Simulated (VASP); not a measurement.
# VASP inputs for KHO (strained database structure)

INCAR

```
ENCUT = 520
LREAL = .FALSE.
ISMEAR = -1
PREC = Accurate
EDIFF = 1E-7
LCHARG = .TRUE.
IBRION = -1
NBANDS = 25
LWAVE = .FALSE.
LELF = .TRUE.
ISIF = 2
SIGMA = 0.02
NSW = 0
LASPH = .TRUE.
GGA = PE
NELM = 120
```

KPOINTS

```
KPOINTS created by Atomic Simulation Environment
0
Gamma
8 8 6
0 0 0
```

KPOINTS_OPT

```
special points
9
Reciprocal
0.0000000000 0.0000000000 0.0000000000 1
-0.5000000000 0.5000000000 0.0000000000 1
-0.2850275747 0.7149724253 0.0000000000 1
0.2850275747 0.2850275747 0.0000000000 1
0.0000000000 0.0000000000 0.5000000000 1
0.2850275747 0.2850275747 0.5000000000 1
-0.2850275747 0.7149724253 0.5000000000 1
-0.5000000000 0.5000000000 0.5000000000 1
0.0000000000 0.5000000000 0.0000000000 1
```

POSCAR

```
K  H  O
 1.0000000000000000
     1.9310606802000001   -5.2281534520999999    0.0000000000000000
     1.9913141284000000    5.2507071072000002    0.0000000000000000
     0.0000000000000000    0.0000000000000000    3.9658781088000001
 K   H   O
   2   2   2
Cartesian
  1.9790827664853314  1.4765233052292379  0.9387150367719661
  1.9432920421146693 -1.4539696501292372  2.9216540911719657
  1.9864756080251846  4.8935213774103499  0.3999372949732248
  1.9358992005748161 -4.8709677223103478  2.3828763493732250
  1.9586297160077619  4.1442401291288036  1.0193993035756572
  1.9637450925922384 -4.1216864740288024  3.0023383579756575
```

VASP ran with the recommended PBE PAW datasets (32 valence electrons in the cell).

Task: Estimate the main results of this run.

Result: gap between bands v and c 3.95 eV; least direct gap 3.97 eV; pressure 2.4 GPa; largest force 0.58 eV/Å.

Band v is the last that the valence electrons fill when counted band by band, and c is the next. Levels in eV from the top of v:

| point | v−1 | v | c | c+1 |
| --- | --- | --- | --- | --- |
| Γ | -0.27 | -0.02 | 3.95 | 6.12 |
| Y | -0.32 | 0.00 | 5.93 | 6.03 |
| C_0 | -0.54 | -0.48 | 7.02 | 7.15 |
| Σ_0 | -0.54 | -0.48 | 7.02 | 7.15 |
| Z | -0.52 | -0.52 | 6.85 | 6.85 |
| A_0 | -0.40 | -0.40 | 6.39 | 6.39 |
| E_0 | -0.40 | -0.40 | 6.39 | 6.39 |
| T | -0.47 | -0.47 | 7.04 | 7.04 |

Timing: the PBE single point behind this (6 atoms in its input) needed 5.5 min of wall time on one MPI rank of Intel Xeon Platinum 8488C. Launch command: `mpirun -np 1 vasp_std`. The host was shared with other jobs, which can slow a run.
